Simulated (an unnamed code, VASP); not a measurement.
ZrB in VASP and in the unnamed code

INCAR

```
SYSTEM = ZrB
ALGO = Normal ; EDIFF = 1E-6
EDIFFG = -0.05 ; ENCUT = 600
GGA = PE ; IBRION = 2
ISIF = 3 ; ISMEAR = 0
LASPH = .True. ; LCHARG = .False.
LREAL = .False. ; LWAVE = .False.
NELM = 100 ; NSW = 100
PREC = Accurate ; SIGMA = 0.1
```

Contents of KPOINTS:

```
k-points
0
Gamma
  8 8 8
  0 0 0
```

The input POSCAR:

```
ZrB
1.0
    0.0000000000      2.3250000000      2.3250000000
    2.3250000000      0.0000000000      2.3250000000
    2.3250000000      2.3250000000      0.0000000000
Zr B
1 1
Direct
    0.0000000000      0.0000000000      0.0000000000
    0.5000000000      0.5000000000      0.5000000000
```

Input for the unnamed code:

```yaml
crystal:
  lattice:
    - [0.0, 2.325, 2.325]
    - [2.325, 0.0, 2.325]
    - [2.325, 2.325, 0.0]
  atoms:
    - { symbol: Zr, position: [0.0, 0.0, 0.0] }
    - { symbol: B, position: [0.5, 0.5, 0.5] }
basis:
  ecutwfc: 420
kpoints:
  mp_grid: { grid: [8, 8, 8] }
hamiltonian:
  xc: pbe
scf:
  occupations: { method: gaussian, width: 0.1 }
output:
  forces: true
  stress: true
  eigenvalues: true
relax:
  adjacent_minimum: "off"
  f_tol: 0.05
  max_steps: 80
  cell: { stress_tol: 0.5 }
```

Alike in both runs: task relaxation of cell and atoms; functional PBE; k mesh 8 × 8 × 8; occupations gaussian, width 0.1 eV; no spin polarisation.

|  | VASP | unnamed code |
| --- | --- | --- |
| version | VASP 6.6.1 | unnamed code |
| potentials or method | VASP PAW PBE potentials, release 64 (Zr_sv, B) | scalar-relativistic, plane waves, PAW |
| plane-wave cutoff (eV) | 600 | 420 |
| valence electrons in the cell | 15 | 15 |

|  | VASP | unnamed code | unnamed code less VASP |
| --- | --- | --- | --- |
| gap on the k mesh at the Fermi level, each at its own relaxed structure (eV) | none | none | - |
| relaxed volume (Å³/atom) | 14.78 | 14.73 | -0.041 |
| relaxed cell length with the largest relative difference (Å) | 3.470 | 3.467 | -0.0032 |
| energy change over the relaxation (meV/atom) | -211 | -209 | +1.6 |

A gap of «none» marks a metal or a gap that the smearing closes.

Caveats: the volume moved by over 15 %; the volume moved by +18 % from the deposited cell, more than functionals usually miss. Zero-point motion and thermal expansion aren't in these numbers. PBE usually gives volumes a little too large and moduli too small.
